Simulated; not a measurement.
Theory: DFT PBE, scalar-relativistic, plane waves, PAW. Settings: cutoff 420 eV, Γ-centred meshes spaced at most about 0.3 Å⁻¹, and about 0.25 Å⁻¹ or finer for metals (2π included), Gaussian smearing. No spin polarisation in the final relaxations.

Temperature and zero-point effects are left out.

Two relaxed structures of ZrS3:

A.

```
CELL_PARAMETERS angstrom
2.98368 -2.31625 0.00000
2.98368 2.31625 0.00000
-0.88090 0.00000 7.31984
ATOMIC_POSITIONS crystal
Zr 0.68310 0.68310 0.92879
S 0.15440 0.64037 0.67994
S 0.64037 0.15440 0.67994
S 0.11662 0.11662 0.08655
```

B.

```
CELL_PARAMETERS angstrom
5.93591 0.00000 0.00000
-2.96796 5.14065 0.00000
0.00000 0.00000 3.54144
ATOMIC_POSITIONS crystal
Zr 0.00000 0.00000 0.50000
S 0.82210 0.17790 0.00000
S 0.82210 0.64419 0.00000
S 0.35581 0.17790 0.00000
```

Question: Which would you expect to be lower, and how large is the difference?

Answer: A is lower, by 242 meV/atom. A has space group Cm (No. 8), 25.3 Å³/atom and no gap on its mesh; B has space group P-6m2 (No. 187), 27.0 Å³/atom and no gap. Counting S atoms around Zr (those within 1.25 times the shortest such distance or 1.15 times the sum of covalent radii), A has Zr 7 and B has Zr 6. A holds S–S chains (shortest 2.25 Å); in B the shortest S–S distance is 2.77 Å. Both come from invented guesses. A third cell relaxed alike, in P2_1/m (a Materials Project cell), lies 0.31 eV/atom below the lower of the two.

No dispersion correction is applied, so the spacing and binding between layers, chains or molecules are poorly described (Cm), and this can change margins and order among such cells. Cells relaxed within their symmetry can be saddle points.

Cost: 3 of the runs behind this (PBE cell relaxation; inputs of 4 to 8 atoms) took 64 s to 12 min of wall time each, on one thread of Arm Neoverse V2. Launch command: `dft run input.yaml --threads 1 --pin off --max-ram 2560MiB --backend cpu --events-out ev --progress --plain --runs-dir out`. The hosts were shared with other jobs. The program was a development build.
